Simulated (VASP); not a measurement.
The system is VH.

```xyz
2
Lattice="0.0000 2.0463 2.0463 2.0463 0.0000 2.0463 2.0463 2.0463 0.0000" Properties=species:S:1:pos:R:3 pbc="T T T"
V     0.0000    0.0000    0.0000
H     2.0463    2.0463    2.0463
```

The cell comes from a database or a generator and needn't be the stable form of this composition.

The cell isn't the ideal one: Ti -> V on all its sites, in the parent's cell.

* Program: VASP 6.6.1
* Task: relaxation of cell and atoms
* Functional: PBE
* Potentials or basis: VASP PAW PBE potentials, release 64 (V_sv, H)
* Cutoff: 600 eV
* k mesh: 8 × 8 × 8
* Occupations: gaussian, width 0.1 eV
* Spin: no spin polarisation

At the start: pressure -17.9 GPa; volume 8.57 Å³/atom.

**Question.** Where does the relaxation end?

**Answer.** Over 3 steps the energy falls by 56.6 meV/atom and the volume is 7.65 Å³/atom (-10.7 %); space group Fm-3m (No. 225, to 0.05 Å).

The path:
| step | energy change (eV) | largest force (eV/Å) | pressure (GPa) | volume (Å³) |
| --- | --- | --- | --- | --- |
| 1 | 0.0000 | 0.0000 | -17.93 | 17.14 |
| 2 | -0.1055 | 0.0000 | 6.13 | 14.87 |
| 3 | -0.1133 | 0.0000 | -0.04 | 15.30 |

Final structure:
```cif
data_structure
_symmetry_space_group_name_H-M 'P 1'
_symmetry_Int_Tables_number 1
_cell_length_a 2.7863
_cell_length_b 2.7863
_cell_length_c 2.7863
_cell_angle_alpha 60.000
_cell_angle_beta 60.000
_cell_angle_gamma 60.000
_cell_volume 15.30
loop_
_atom_site_label
_atom_site_type_symbol
_atom_site_fract_x
_atom_site_fract_y
_atom_site_fract_z
_atom_site_occupancy
V1 V 0.00000 0.00000 0.00000 1
H1 H 0.50000 0.50000 0.50000 1
```

Run time: the PBE cell relaxation behind this (2 atoms in its input) took 24 s on one MPI rank of Intel Xeon Platinum 8488C (Sapphire Rapids). Launch command: `mpirun -np 1 vasp_std > vasp.out`. The host was shared, so the time is rough.
